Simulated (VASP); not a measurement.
Runs of VASP 6.6.1 on CaNi2. It takes space group Fd-3m (No. 227, cubic). The conventional cell has a = 7.066 Å, b = 7.066 Å, c = 7.066 Å, α = 90.00°, β = 90.00°, γ = 90.00°. Ni (site symmetry -3m) is surrounded by 6 Ni at 2.50 Å. Ca (site symmetry -43m) has 12 Ni at 2.93 Å and 4 Ca at 3.06 Å as nearest neighbours. The cell is a database's computed one.

```tsv
task	level	cell	cutoff (eV)	gap on the mesh (eV)	pressure (GPa)	moment (μB)	relaxed volume (Å³/atom)
single point	PBEsol	Fd-3m, 14.7 Å³/atom	520	none	0.3	0.00	-
relaxation of cell and atoms	PBEsol	relaxed	600	none	0.0	0.00	14.74
relaxation of cell and atoms	BLYP	relaxed	600	none	0.1	0.00	16.24
single point	BLYP	Fd-3m, 16.2 Å³/atom	520	none	0.3	0.00	-
single point	PBE	Fd-3m, 15.07 Å³/atom	520	none	(a)	0.00	-
```

Alike in all rows: potentials or basis VASP PAW PBE potentials, release 64 (Ni, Ca_sv); spin collinear, typed start; k mesh 7 × 7 × 7; smearing fermi-dirac 0.05 eV.

Q: Estimate the missing entries.

A: (a) 3.2.

Caveats: the PAW data sets were made with another functional, which shifts forces and pressure a little (some runs).

A gap of «none» marks a metal or a gap under the smearing width.

Wall time of the runs with 6 atoms in the input: PBE single point, 2.7 min; BLYP single point, 3.9 min; PBEsol single point, 4 min; PBEsol cell relaxation, 5 min; BLYP cell relaxation, 12 min. They ran on one MPI rank of Intel Xeon 6975P-C (Granite Rapids). Each time covers all that its run computed. The hosts were shared, so the times are rough.
